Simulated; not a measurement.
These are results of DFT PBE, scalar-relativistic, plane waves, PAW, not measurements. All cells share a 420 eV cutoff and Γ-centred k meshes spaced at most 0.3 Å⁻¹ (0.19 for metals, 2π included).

These are static lattice energies at zero pressure. Only the structures computed here compete, so a lower one can exist. The k mesh leaves about 4 meV/atom of noise in metals. No run is spin-polarised.

(1) Order these relaxed structures of Ti2Se by energy, lowest first, with the energy over the lowest of them.
A.

Space group I4/mmm (No. 139). a = 3.363 Å, b = 3.363 Å, c = 8.595 Å, α = 90.00°, β = 90.00°, γ = 90.00°
```
atom  site  symmetry       x       y       z
  Ti    4e       4mm  0.5000  0.5000  0.1626
  Se    2a     4/mmm  0.0000  0.0000  0.0000
```

B.

Space group Pnnm (No. 58). a = 11.759 Å, b = 14.560 Å, c = 3.446 Å, α = 90.00°, β = 90.00°, γ = 90.00°
| atom | site | symmetry | x | y | z |
| --- | --- | --- | --- | --- | --- |
| Ti | 4g | ..m | 0.3553 | 0.5204 | 0.5000 |
| Ti | 4g | ..m | 0.8859 | 0.4261 | 0.0000 |
| Ti | 4g | ..m | 0.9141 | 0.5765 | 0.5000 |
| Ti | 4g | ..m | 0.9709 | 0.1086 | 0.5000 |
| Ti | 4g | ..m | 0.1875 | 0.7947 | 0.0000 |
| Ti | 4g | ..m | 0.0911 | 0.2604 | 0.0000 |
| Se | 4g | ..m | 0.3123 | 0.6500 | 0.0000 |
| Se | 4g | ..m | 0.5676 | 0.7943 | 0.0000 |
| Se | 4g | ..m | 0.7451 | 0.0862 | 0.5000 |

C.

Space group Pnnm (No. 58). a = 5.351 Å, b = 6.191 Å, c = 3.407 Å, α = 90.00°, β = 90.00°, γ = 90.00°
```csv
atom,site,symmetry,x,y,z
Ti,4g,..m,0.2081,0.3552,0.0000
Se,2a,..2/m,0.0000,0.0000,0.0000
```

D.

Space group P4/mmm (No. 123). a = 4.088 Å, b = 4.088 Å, c = 3.312 Å, α = 90.00°, β = 90.00°, γ = 90.00°
```tsv
atom	site	symmetry	x	y	z
Ti	2e	mmm.	0.0000	0.5000	0.5000
Se	1a	4/mmm	0.0000	0.0000	0.0000
```

Results:

(1) B (0 meV/atom), A (271 meV/atom), C (375 meV/atom), D (507 meV/atom).

Timing: 7 of the runs behind this (PBE cell relaxation; inputs of 3 to 36 atoms) took 45 s to 23 min of wall time each (median 93 s), on 1 to 8 threads of Arm Neoverse V1 or Arm Neoverse V2 (where recorded). Launch command of the longest: `dft run input.yaml --threads 8 --pin off --max-ram 20480MiB --backend cpu --events-out ev --progress --plain --runs-dir out`. Some hosts were shared with other jobs. The program was a development build.
